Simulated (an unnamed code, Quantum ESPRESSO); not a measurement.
**TaW: programs and potentials compared**

```
CELL_PARAMETERS angstrom
1.61413 -2.30703 0.00000
1.61413 2.30703 0.00000
0.00000 0.00000 4.52140
ATOMIC_POSITIONS crystal
W 0.50000 0.50000 0.50000
Ta 0.00000 0.00000 0.00000
```

The cell comes from a database or a generator and needn't be the stable form of this composition.

Alike in all runs: task band structure; functional PBEsol; k mesh 10 × 10 × 6; occupations fermi-dirac, width 0.05 eV; no spin polarisation; no spin-orbit coupling. Pressure is positive in compression and, in plane waves, holds the error of the finite cutoff, which the unnamed code's Pulay term estimates and takes out.

```tsv
program and potentials	plane-wave cutoff (eV)	notes	pressure (GPa)
Quantum ESPRESSO, GBRV 1.5 PBEsol	762	13.5 valence electrons an atom on average	-5.01
unnamed code, PAW datasets made for the crystal	460	27.5 valence electrons an atom on average	-5.02
unnamed code, all-electron LAPW, scalar-relativistic	-	-	-5.02
```

The pressure spans -5.02 (unnamed code, PAW datasets made for the crystal) to -5.01 GPa (Quantum ESPRESSO, GBRV 1.5 PBEsol), with all-electron results at -5.02.

Differences between rows come from potentials, basis sets and numerical settings, since the functional is the same but for its coding. Runs on potential files found faulty are left out.

Wall time of the runs with 2 atoms in the input: PBEsol band structure in the unnamed code (2 runs), 2.5 to 3.1 min each on one thread. They ran on Intel Xeon at 2.5 GHz (Skylake/Cascade Lake). The times give a sense of scale. The hosts were shared, and the unnamed code was a development build. The version of Quantum ESPRESSO was 7.5.
